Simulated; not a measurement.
The system is CuPd (Skaergaardite).

```xyz
2
Lattice="2.9880 0.0000 0.0000 0.0000 2.9880 0.0000 0.0000 0.0000 2.9880" Properties=species:S:1:pos:R:3 pbc="T T T"
Pd    1.4940    1.4940    1.4940
Cu    0.0000    0.0000    0.0000
```

| Property | Result |
| --- | --- |
| Program | unnamed code |
| Task | relaxation of cell and atoms |
| Functional | revPBE |
| Potentials or basis | built-in PAW |
| Cutoff | 420 eV (not typed: the program's choice for these potentials) |
| k mesh | 9 × 9 × 9 |
| Occupations | fermi-dirac, width 0.05 eV |
| Spin | no spin polarisation |

At the start: volume 13.34 Å³/atom.

Where does the relaxation end?

It ends after 7 steps and the volume is 14.02 Å³/atom (+5.1 %); space group Pm-3m (No. 221, to 0.05 Å).

Step by step:
```
step  energy change (eV)  largest force (eV/Å)  volume (Å³)
   1              0.0000                0.0000        26.68
   2             -0.0308                0.0000        27.92
   3             -0.0310                0.0000        28.03
   4             -0.0309                0.0000        28.04
   5             -0.0317                0.0000        28.04
   6             -0.0317                0.0000        28.03
   7             -0.0317                0.0000        28.03
```

Final structure:
```cif
data_structure
_symmetry_space_group_name_H-M 'P 1'
_symmetry_Int_Tables_number 1
_cell_length_a 3.0377
_cell_length_b 3.0377
_cell_length_c 3.0377
_cell_angle_alpha 90.000
_cell_angle_beta 90.000
_cell_angle_gamma 90.000
_cell_volume 28.03
loop_
_atom_site_label
_atom_site_type_symbol
_atom_site_fract_x
_atom_site_fract_y
_atom_site_fract_z
_atom_site_occupancy
Pd1 Pd 0.50000 0.50000 0.50000 1
Cu1 Cu 0.00000 0.00000 0.00000 1
```

Caveat: the plane-wave basis is chosen anew once the cell has moved, so the energies of steps on either side of that aren't comparable; the PAW data sets come from PBE, with cores solved anew for the run's functional, which leaves a small shift of forces and pressure.

Cost: the revPBE cell relaxation behind this (2 atoms in its input) took 6 s (wall time) on 2 threads of Intel Xeon Platinum 8259CL (Skylake/Cascade Lake), with a peak memory of 0.39 GiB. The command was `dft run input.yaml --threads 2 --pin off --max-ram 5632MiB --backend cpu --events-out ev --progress --plain --runs-dir out`. The host was shared, so the time is rough. The program was a development build.
